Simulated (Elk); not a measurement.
# TlPd₃: levels along high-symmetry lines

```xyz
4
Lattice="-2.0730 2.0730 3.7485 2.0730 -2.0730 3.7485 2.0730 2.0730 -3.7485" Properties=species:S:1:pos:R:3 pbc="T T T"
Tl    0.0000    0.0000    0.0000
Pd    0.0000    2.0730    1.8742
Pd    2.0730    0.0000    1.8742
Pd    0.0000    0.0000    3.7485
```

Atoms are numbered in the order listed.

Conventional cell: a = 4.146 Å, b = 4.146 Å, c = 7.497 Å, α = 90.00°, β = 90.00°, γ = 90.00°. Tl (atom 1) is surrounded by 12 Pd at 2.79 to 2.93 Å. Pd (atom 2) is surrounded by 4 Tl at 2.79 Å and 8 Pd at 2.79 to 2.93 Å. Pd (atom 4) is surrounded by 8 Pd at 2.79 Å and 4 Tl at 2.93 Å.

The cell comes from COD entry 1522856, which wasn't checked; take it as a given geometry.

Spin polarisation is left out, and whether a magnetic state lies lower isn't shown here.

No spin–orbit coupling, which matters for the heavy atoms here.

Level of theory: Elk 11.2.3 with local patches, DFT, PBE, all-electron APW+lo, Dirac cores, scalar-relativistic bands.

The runs use a Γ-centred 11×11×11 k mesh, Fermi–Dirac smearing of 0.0544 eV, R·Kmax = 8 on the mean sphere radius, lmax = 10, no spin polarisation; no run of a second program bears this one out, and levels, gaps and moments can depend on Elk's basis and start.

Points in fractions of the reciprocal vectors of this cell: Γ (0, 0, 0), X (0, 0, 0.5), P (0.25, 0.25, 0.25), N (0, 0.5, 0), M (0.5, 0.5, -0.5), S (0.326, 0.674, -0.326), S0 (-0.326, 0.326, 0.326). The path joins them by straight lines in the order Γ–X–P–N–Γ–M–S–S0–Γ; legs that retrace an earlier one aren't tabulated. Energies are in eV from the Fermi level.

(1) Metal or insulator at this level of theory?

(2) Tabulate bands 34 to 39, counted from the lowest band of the run, along the path.

## Answers

(1) No gap opens: metallic or semimetallic.

(2) 
| k (1/Å) | point | band 34 | band 35 | band 36 | band 37 | band 38 | band 39 |
| --- | --- | --- | --- | --- | --- | --- | --- |
| 0.00 | Γ | -0.78 | -0.78 | -0.31 | 2.56 | 3.63 | 5.84 |
| 0.18 |  | -0.99 | -0.92 | -0.35 | 3.05 | 3.27 | 5.17 |
| 0.36 |  | -1.21 | -1.12 | -0.43 | 2.82 | 3.92 | 4.09 |
| 0.54 |  | -1.38 | -1.17 | -0.50 | 2.49 | 2.60 | 3.15 |
| 0.71 |  | -1.47 | -1.04 | -0.56 | 1.35 | 1.79 | 2.01 |
| 0.89 |  | -1.60 | -0.81 | -0.59 | 0.23 | 0.54 | 1.27 |
| 1.07 | X | -0.86 | -0.68 | -0.60 | -0.57 | -0.38 | 0.88 |
| 1.21 |  | -0.92 | -0.68 | -0.58 | -0.43 | -0.20 | 0.86 |
| 1.35 |  | -1.07 | -0.69 | -0.62 | -0.52 | 0.26 | 0.77 |
| 1.49 | P | -1.30 | -0.69 | -0.64 | -0.56 | 0.58 | 0.58 |
| 1.64 |  | -1.18 | -0.74 | -0.62 | -0.60 | 0.90 | 1.08 |
| 1.79 |  | -1.11 | -0.99 | -0.58 | -0.55 | 1.84 | 2.13 |
| 1.95 |  | -1.17 | -1.15 | -0.61 | -0.39 | 3.17 | 3.23 |
| 2.10 |  | -1.34 | -1.32 | -0.56 | -0.25 | 3.05 | 3.81 |
| 2.25 | N | -1.46 | -1.40 | -0.52 | -0.19 | 2.89 | 3.90 |
| 2.42 |  | -1.39 | -1.16 | -0.52 | 0.23 | 2.94 | 3.92 |
| 2.59 |  | -1.26 | -1.06 | -0.48 | 1.25 | 3.07 | 4.03 |
| 2.77 |  | -1.07 | -1.01 | -0.42 | 2.30 | 3.15 | 4.49 |
| 2.94 |  | -0.94 | -0.87 | -0.34 | 2.62 | 3.44 | 5.42 |
| 3.11 | Γ | -0.78 | -0.78 | -0.31 | 2.56 | 3.63 | 5.84 |
| 3.28 |  | -0.89 | -0.88 | -0.31 | 1.76 | 4.04 | 5.03 |
| 3.45 |  | -0.99 | -0.78 | -0.30 | 0.40 | 3.80 | 3.80 |
| 3.62 |  | -1.03 | -0.81 | -0.65 | -0.30 | 2.55 | 2.55 |
| 3.78 |  | -0.86 | -0.86 | -0.56 | -0.30 | 1.40 | 1.40 |
| 3.95 | M | -0.53 | -0.30 | -0.29 | -0.29 | 0.69 | 0.69 |
| 4.08 |  | -0.55 | -0.54 | -0.32 | -0.30 | 0.31 | 1.08 |
| 4.22 |  | -0.89 | -0.58 | -0.41 | -0.35 | -0.31 | 1.84 |
| 4.35 |  | -1.15 | -1.00 | -0.39 | -0.32 | -0.26 | 2.74 |
| 4.48 | S | -1.33 | -1.30 | -0.34 | -0.11 | 0.02 | 3.71 |
| 4.67 |  | -1.40 | -1.36 | -0.42 | -0.15 | 0.94 | 4.67 |
| 4.86 |  | -1.46 | -1.40 | -0.51 | -0.19 | 2.38 | 4.44 |
| 5.05 |  | -1.46 | -1.40 | -0.51 | -0.19 | 2.38 | 4.44 |
| 5.24 |  | -1.40 | -1.36 | -0.42 | -0.15 | 0.94 | 4.67 |
| 5.44 | S0 | -1.33 | -1.30 | -0.34 | -0.11 | 0.02 | 3.71 |
| 5.60 |  | -1.38 | -1.32 | -0.37 | 0.41 | 0.64 | 4.96 |
| 5.77 |  | -1.42 | -1.21 | -0.39 | 1.04 | 1.54 | 5.89 |
| 5.93 |  | -1.43 | -1.12 | -0.40 | 1.73 | 2.71 | 5.14 |
| 6.10 |  | -1.10 | -1.06 | -0.39 | 2.48 | 3.88 | 4.22 |
| 6.26 |  | -0.98 | -0.86 | -0.34 | 2.98 | 3.24 | 5.81 |
| 6.43 | Γ | -0.78 | -0.78 | -0.31 | 2.56 | 3.63 | 5.84 |

Run time: the Elk run behind this (4 atoms in its input) took 6.8 min on one thread (processor not recorded).
